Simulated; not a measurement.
## TlCu2S2 (Thalcusite): the effect of functional

TlCu2S2 (Thalcusite):

```
Tl Cu S
1.0
    -1.88855    1.88855    6.68955
     1.88855   -1.88855    6.68955
     1.88855    1.88855   -6.68955
Tl Cu S
1 2 2
Direct
  0.00000 0.00000 0.00000
  0.25000 0.75000 0.50000
  0.75000 0.25000 0.50000
  0.64000 0.64000 0.00000
  0.36000 0.36000 0.00000
```

Alike in all runs:

```yaml
Program: an electronic-structure code
Task: band structure
Potentials_or_basis: built-in PAW
k_mesh: 7 × 7 × 7
Occupations: fermi-dirac, width 0.05 eV
Spin: no spin polarisation
```

Task: One run gave: pressure -4.8 GPa; largest force 0.96 eV/Å. Which functional did it use?
A. LDA
B. r2SCAN
C. PBEsol
D. BLYP

Result: C.

```tsv
functional	cutoff	pressure (GPa)	largest force (eV/Å)
BLYP	420 eV	4.8	0.50
r2SCAN	500 eV	-2.2	0.97
LDA	420 eV	-7.5	1.15
PBEsol	420 eV	-4.8	0.96
```

Caveats: the run has no spin polarisation; the PAW data sets come from PBE, with cores solved anew for the run's functional, which leaves a small shift of forces and pressure; the potentials were made for another functional, which shifts forces and pressure (some runs); forces of over 1 eV/Å show positions far from the minimum, so gaps and moduli don't describe the material at rest (some runs).

Not every run made on this cell is shown here.

Wall times with 5 atoms in the input: LDA band structure, 13 s; PBEsol band structure, 13 s; BLYP band structure, 20 s; r2SCAN band structure, 31 s. They ran on 2 threads of Arm Neoverse V1 or Arm Neoverse V2. Each time covers all that its run computed. The hosts were shared with other jobs. The program was a development build.
